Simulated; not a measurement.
BaAs2Pd2:

```
CELL_PARAMETERS angstrom
4.37614 0.00000 0.00000
0.00000 4.37614 0.00000
0.00000 0.00000 5.78548
ATOMIC_POSITIONS crystal
Ba 0.00000 0.00000 0.00000
Pd 0.00000 0.50000 0.50000
Pd 0.50000 0.00000 0.50000
As 0.50000 0.50000 0.27529
As 0.50000 0.50000 0.72471
```

The cell is a database's computed one.

Base run:

* Program: an electronic-structure code
* Functional: PBEsol
* Potentials or basis: built-in PAW
* Cutoff: 420 eV (not typed: the program's choice for these potentials)
* k mesh: 6 × 6 × 5
* Occupations: fermi-dirac, width 0.05 eV
* Spin: no spin polarisation

Its results: band gap on the k mesh none (metal or under the smearing width); pressure -1.9 GPa; largest force 0.336 eV/Å.

Problem. The run is repeated on the same cell with these changes: functional from PBEsol to revPBE. What comes out?

Solution. Band gap on the k mesh none (metal or under the smearing width); pressure 4.2 GPa; largest force 0.700 eV/Å.

revPBE binds less tightly than PBEsol, so the same cell stands under more pressure.

Caveats: spin-orbit coupling is left out, which moves the levels of the heavy elements; the PAW data sets come from PBE, with cores solved anew for the run's functional, which leaves a small shift of forces and pressure.

Wall-clock times with 5 atoms in the input: PBEsol band structure, 45 s; revPBE band structure, 54 s. They ran on 2 threads of AMD EPYC 7571. The times give a sense of scale, and aren't a controlled comparison. The hosts were shared, and the program was a development build.
